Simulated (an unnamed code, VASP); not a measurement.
# SiC: the pressure in 2 programs

The cell as given:

```cif
data_structure
_symmetry_space_group_name_H-M 'F-43m'
_symmetry_Int_Tables_number 216
_cell_length_a 4.3580
_cell_length_b 4.3580
_cell_length_c 4.3580
_cell_angle_alpha 90.000
_cell_angle_beta 90.000
_cell_angle_gamma 90.000
_cell_volume 82.77
loop_
_atom_site_label
_atom_site_type_symbol
_atom_site_symmetry_multiplicity
_atom_site_Wyckoff_symbol
_atom_site_fract_x
_atom_site_fract_y
_atom_site_fract_z
_atom_site_occupancy
Si1 Si 4 a 0.00000 0.00000 0.00000 1
C1 C 4 c 0.25000 0.25000 0.25000 1
```

Kept alike: task relaxation of cell and atoms; functional PBE; k mesh 10 × 10 × 10; occupations fermi-dirac, width 0.05 eV; no spin polarisation. The mesh is that of the run's cell of 2 atoms. No spin-orbit coupling.

- A: unnamed code, all-electron LAPW, scalar-relativistic
- B: VASP, PBE PAW files C, Si, 600 eV

| pressure (GPa) | A: band gap on the mesh (eV) | B: band gap on the mesh (eV) |
| --- | --- | --- |
| 0 | 1.372 | 1.371 |
| 2 | 1.364 | 1.362 |
| 5 | 1.352 | 1.349 |
| 10 | ? | 1.330 |
| 20 | 1.296 | 1.293 |
| 30 | 1.262 | 1.258 |

Values hold for each row's relaxed cell, which stops near the pressure aimed at. The runs follow the start's structure, whether or not it is the stable one at these pressures. A gap on the mesh can miss an edge between its points.

Task: Estimate the value left open.

Result: In the median of the other rows A lies +0.003 eV from the other column, which points to 1.333; the run gave 1.332 eV, -0.001 from it.

The gap narrows steadily under compression in both programs, from 1.372 to 1.262 eV in A and from 1.371 to 1.258 eV in B. This is the behaviour expected of cubic SiC, whose gap is indirect, from the valence top at Γ to the conduction minimum at X. Shortening the bonds strengthens the bonding–antibonding splitting and drives the antibonding s-like state at Γ upwards, but the X minimum responds differently and moves closer to the p-like valence top. The slight flattening at higher pressure probably reflects the stiffening lattice, which gives up less volume for each further step.

The two columns run almost parallel, which is why a constant offset recovers the missing value so well. That agreement supports the numerical treatment, not the size of the gap: both columns lie far below experiment, as expected of a semilocal functional, whose Kohn–Sham gap lacks the derivative discontinuity. The pressure dependence is probably more reliable than the absolute values. The gaps alone don't identify the band edges, so the Γ–X assignment rests on the known band structure.

Wall times: PBE cell relaxation in the unnamed code (6 runs), 17 to 23 s each on one thread of Arm Neoverse V1. The times give a sense of scale, and aren't a controlled comparison. The hosts were shared with other jobs. The unnamed code was a development build.
